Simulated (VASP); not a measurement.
# TiSeS (P3m1) in VASP: a series of runs, part 2 of 2

VASP 6.6.1. The steps go on from the part before.

### 3 Phonons, LDA

The input, POSCAR:

```
TiSeS
1.0
    3.4882679803      0.0000000000      0.0000000000
   -1.7441339901      3.0209286861      0.0000000000
    0.0000000000      0.0000000000      6.1818937500
Se Ti S
1 1 1
Direct
    0.6666666667      0.3333333333      0.2432106800
    0.3333333333      0.6666666667      0.9859768000
    0.0000000000      0.0000000000      0.7708135100
```

The input, INCAR.step1:

```
  PREC = Accurate
  ENCUT = 600
  EDIFF = 1E-8
  ISMEAR = 0
  SIGMA = 0.02
  LREAL = False
  LASPH = True
  NELM = 80
  ALGO = Fast
  ISIF = 3
  LWAVE = False
  LCHARG = False
  GGA = CA
  IBRION = 2
  NSW = 40
  EDIFFG = -0.002
  KPAR = 4
```

The input, INCAR.step2:

```
  PREC = Accurate
  ENCUT = 600
  EDIFF = 1E-8
  ISMEAR = 0
  SIGMA = 0.02
  LREAL = False
  LASPH = True
  NELM = 80
  ALGO = Fast
  ISIF = 2
  LWAVE = False
  LCHARG = False
  GGA = CA
  IBRION = 8
  NSW = 1
  LEPSILON = True
  KPAR = 4
```

The input, KPOINTS:

```
Automatic mesh
0
Gamma
  10 10 6
```

Potentials or basis: VASP PAW LDA potentials, release 64 (Se, Ti_sv, S).

The run is started by

```
> cat potpaw_LDA.64/Se/POTCAR potpaw_LDA.64/Ti_sv/POTCAR potpaw_LDA.64/S/POTCAR > POTCAR
> cp INCAR.step1 INCAR
> mpirun -np 4 vasp_std > vasp.out
> cp CONTCAR POSCAR
> cp INCAR.step2 INCAR
> mpirun -np 4 vasp_std > vasp.out
```

OUTCAR:

```text
PREC = Accurate
   ENCUT = 600
   EDIFF = 1E-8
   ISMEAR = 0
   LREAL = False
   LASPH = True
   NELM = 80
   ISIF = 2
   GGA = CA
   IBRION = 8
   NSW = 1
   LEPSILON = True

 ion  position               nearest neighbor table
   1  0.667  0.333  0.269-   2 2.52   2 2.52   2 2.52
   2  0.333  0.667  0.985-   3 2.38   3 2.38   3 2.38   1 2.52   1 2.52   1 2.52
   3  0.000  0.000  0.746-   2 2.38   2 2.38   2 2.38

  LATTYP: Found a hexagonal cell.
 ALAT       =     3.3781850982
 C/A-ratio  =     1.6725840041

  Lattice vectors:

 A1 = (   3.3781850982,  -0.0000000000,   0.0000000000)
 A2 = (  -1.6890925490,   2.9255941137,   0.0000000000)
 A3 = (   0.0000000000,   0.0000000000,   5.6502983579)

Analysis of symmetry for initial positions (statically):
=====================================================================
 Subroutine PRICEL returns:
 Original cell was already a primitive cell.

 Routine SETGRP: Setting up the symmetry group for a
 hexagonal supercell.

 Subroutine GETGRP returns: Found  6 space group operations
 (whereof  6 operations were pure point group operations)
 out of a pool of 24 trial point group operations.

The static configuration has the point symmetry C_3v.

Analysis of symmetry for dynamics (positions and initial velocities):
=====================================================================
 Subroutine PRICEL returns:
 Original cell was already a primitive cell.

 Routine SETGRP: Setting up the symmetry group for a
 hexagonal supercell.

[... 734 lines left out ...]
    2    -0.00000    -2.55022    -0.00000
    3     0.00000    -0.00000    -0.29224
 ion    2
    1     5.70080     0.00000     0.00000
    2     0.00000     5.70080     0.00000
    3    -0.00000     0.00000     1.10025
 ion    3
    1    -3.15058    -0.00000     0.00000
    2    -0.00000    -3.15058     0.00000
    3     0.00000     0.00000    -0.80801

 INTERNAL STRAIN TENSOR FOR ION    3 for displacements in x,y,z  (eV/Angst):
          X           Y           Z          XY          YZ          ZX
  --------------------------------------------------------------------------------
  x    -0.00000     0.00000    -0.00000    -3.56918     0.00000     8.33713
  y    -3.56918     3.56918     0.00000     0.00000     9.38346     0.00000
  z     9.04090     9.04090    15.41257     0.00000     0.00000    -0.00000

 SECOND DERIVATIVES (NOT SYMMETRIZED)
 ------------------------------------
               1X          1Y          1Z          2X          2Y          2Z          3X          3Y          3Z
  1X    -3.716557   -0.000000    0.000000    1.725269    0.000000    0.000000    1.991288    0.000000    0.000000
  1Y    -0.000000   -3.716557    0.000000    0.000000    1.725269   -0.000000    0.000000    1.991288   -0.000000
  1Z     0.000000    0.000000  -10.670459    0.000000   -0.000000    8.088625   -0.000000    0.000000    2.581834
  2X     1.750816    0.000000    0.000000   -4.940879   -0.000000    0.000000    3.190063    0.000000   -0.000000
  2Y     0.000000    1.750816    0.000000   -0.000000   -4.940879   -0.000000    0.000000    3.190063    0.000000
  2Z     0.000000   -0.000000    8.115918   -0.000000   -0.000000  -15.343705    0.000000    0.000000    7.227787
  3X     1.972525    0.000000    0.000000    3.198655    0.000000   -0.000000   -5.171181   -0.000000    0.000000
  3Y     0.000000    1.972525   -0.000000    0.000000    3.198655    0.000000   -0.000000   -5.171181   -0.000000
  3Z     0.000000   -0.000000    2.578096   -0.000000    0.000000    7.214433    0.000000   -0.000000   -9.792529

 Eigenvectors and eigenvalues of the dynamical matrix
 ----------------------------------------------------

   1 f  =   11.143904 THz    70.019214 2PiTHz  371.720627 cm-1    46.087463 meV
             X         Y         Z           dx          dy          dz
      1.689093  0.975198  1.519502    -0.000000   -0.000000    0.177454
     -0.000000  1.950396  5.568247    -0.000000   -0.000000   -0.750153
      0.000000  0.000000  4.212853     0.000000    0.000000    0.637009
[... 43 lines left out ...]
   9 f/i=    0.006457 THz     0.040570 2PiTHz    0.215379 cm-1     0.026704 meV
             X         Y         Z           dx          dy          dz
      1.689093  0.975198  1.519502    -0.000000    0.000000    0.705230
     -0.000000  1.950396  5.568247    -0.000000    0.000000    0.548398
      0.000000  0.000000  4.212853    -0.000000    0.000000    0.449345

--------------------------------------------------------------------------------------------------------

 MACROSCOPIC STATIC DIELECTRIC TENSOR IONIC CONTRIBUTION
 ------------------------------------------------------
          21.643298     0.000000     0.000000
           0.000000    21.643298     0.000000
           0.000000     0.000000     0.298349
 ------------------------------------------------------

 ELASTIC MODULI CONTR FROM IONIC RELAXATION (kBar)
 Direction    XX          YY          ZZ          XY          YZ          ZX
 --------------------------------------------------------------------------------
 XX        -406.7698   -249.7344   -604.2614     -0.0000    223.0546      0.0000
 YY        -249.7344   -406.7698   -604.2614     -0.0000   -223.0546     -0.0000
 ZZ        -604.2614   -604.2614  -1128.9985     -0.0000      0.0000      0.0000
 XY          -0.0000     -0.0000     -0.0000    -78.5177     -0.0000    199.2238
 YZ         223.0546   -223.0546      0.0000     -0.0000   -680.8970     -0.0000
 ZX           0.0000     -0.0000      0.0000    199.2238     -0.0000   -530.6125
 --------------------------------------------------------------------------------

 PIEZOELECTRIC TENSOR IONIC CONTR  for field in x, y, z        (C/m^2)
          XX          YY          ZZ          XY          YZ          ZX
  --------------------------------------------------------------------------------
  x     0.00000    -0.00000    -0.00000     0.30506     0.00000    -0.10201
  y     0.30506    -0.30506     0.00000    -0.00000     0.05495    -0.00000
  z    -0.13352    -0.13352    -0.18668    -0.00000    -0.00000    -0.00000
```

OUTCAR.step1:

```text
PREC = Accurate
   ENCUT = 600
   EDIFF = 1E-8
   ISMEAR = 0
   LREAL = False
   LASPH = True
   NELM = 80
   ISIF = 3
   GGA = CA
   IBRION = 2
   NSW = 40
[... 862 lines left out ...]
 cond. band min:       6.0671787374   @ k =   0.0000   0.4000   0.1667
 fundamental gap:      0.1033310115
 Fermi energy:         5.9771957016

 k-point     1 :       0.0000    0.0000    0.0000
  band No.  band energies     occupation
      1     -50.6587      2.00000
      2     -27.3040      2.00000
      3     -27.2589      2.00000
      4     -27.2589      2.00000
      5      -8.2806      2.00000
      6      -6.4051      2.00000
[... 477 lines left out ...]
  FREE ENERGIE OF THE ION-ELECTRON SYSTEM (eV)
  ---------------------------------------------------
  free  energy   TOTEN  =       -21.1999871909 eV

  energy  without entropy=      -21.1998369401  energy(sigma->0) =      -21.19991207

 reached required accuracy - stopping structural energy minimisation
```

OSZICAR.step1:

```text
N       E                     dE             d eps       ncg     rms          rms(c)
DAV:   1     0.218758513800E+03    0.21876E+03   -0.13091E+04  2304   0.165E+03
DAV:   2     0.301006351425E+01   -0.21575E+03   -0.21389E+03  2448   0.407E+02
DAV:   3    -0.233617374821E+02   -0.26372E+02   -0.25940E+02  4104   0.116E+02
DAV:   4    -0.244543901443E+02   -0.10927E+01   -0.10922E+01  2848   0.239E+01
[... 610 lines left out ...]
RMM:   7    -0.211999871094E+02   -0.15394E-07   -0.10998E-07  2174   0.286E-03    0.173E-03
RMM:   8    -0.211999873007E+02   -0.19126E-06   -0.81040E-07  3348   0.964E-03    0.407E-03
RMM:   9    -0.211999872097E+02    0.90978E-07   -0.17232E-07  2718   0.432E-03    0.200E-03
RMM:  10    -0.211999871980E+02    0.11707E-07   -0.65406E-08  1872   0.281E-03    0.160E-03
RMM:  11    -0.211999871909E+02    0.70345E-08    0.21654E-08  1636   0.221E-03
  25 F= -.21199987E+02 E0= -.21199912E+02  d E =-.318230E-06
```

What came out:

```yaml
Relaxed_volume: 18.61 Å³/atom
Relaxed_cell: a = 3.378 Å, b = 3.378 Å, c = 5.650 Å, α = 90.00°, β = 90.00°, γ = 120.00°
Space_group_after_relaxing_to_0.05_Å: P3m1 (No. 156)
Electronic_dielectric_tensor_diagonal: 45.32, 45.32, 13.89
Born_charges_mean_of_the_diagonal: Se -1.80; Ti +4.17; S -2.37 e
Highest_phonon_frequency_at_Γ_LO-TO_splitting_left_out: 372 cm⁻¹
```

Step by step:
```csv
step,energy change (eV),largest force (eV/Å),pressure (GPa),volume (Å³)
1,0.0000,0.3039,-5.04,65.14
2,-0.0159,1.0376,5.09,58.91
3,-0.0619,0.4495,-0.07,61.68
4,-0.0759,0.2750,-0.20,61.10
5,-0.0796,0.1976,-0.29,60.64
6,-0.0862,0.1207,-0.23,60.10
7,-0.0960,0.4298,0.17,58.49
8,-0.0995,0.4118,0.01,58.27
9,-0.1086,0.3559,-0.18,57.64
10,-0.1205,0.1537,-0.45,56.36
11,-0.0941,0.4316,0.03,53.77
12,-0.1224,0.1283,-0.24,55.99
13,-0.1228,0.1416,-0.24,55.66
14,-0.1228,0.1365,-0.26,55.75
15,-0.1237,0.0403,0.23,55.64
16,-0.1238,0.0281,0.32,55.61
17,-0.1241,0.0105,0.10,55.77
18,-0.1241,0.0252,-0.02,55.83
19,-0.1241,0.0228,0.02,55.82
20,-0.1241,0.0241,0.02,55.82
21,-0.1242,0.0083,0.00,55.84
22,-0.1242,0.0050,-0.01,55.85
23,-0.1242,0.0046,-0.01,55.85
24,-0.1242,0.0045,-0.01,55.85
25,-0.1242,0.0011,0.01,55.84
```

Final structure:
```yaml
crystal:
  lattice:
    - [3.37819, 0.00000, 0.00000]
    - [-1.68909, 2.92559, 0.00000]
    - [0.00000, 0.00000, 5.65030]
  atoms:
    - { symbol: Se, position: [0.66667, 0.33333, 0.26892] }
    - { symbol: Ti, position: [0.33333, 0.66667, 0.98548] }
    - { symbol: S, position: [0.00000, 0.00000, 0.74560] }
```

Phonon frequencies in cm⁻¹ (negative: imaginary):
| q point | frequencies |
| --- | --- |
| (0.000, 0.000, 0.000) | 0 0 0 157 157 245 245 262 372 |

Electronic dielectric tensor:
```
45.32  0.00  0.00
 0.00 45.32  0.00
 0.00  0.00 13.89
```

Born effective charge tensors (e):
atom 1, Se
```
-2.55  0.00  0.00
 0.00 -2.55  0.00
 0.00  0.00 -0.29
```
atom 2, Ti
```
5.70 0.00 0.00
0.00 5.70 0.00
0.00 0.00 1.10
```
atom 3, S
```
-3.15  0.00  0.00
 0.00 -3.15  0.00
 0.00  0.00 -0.81
```
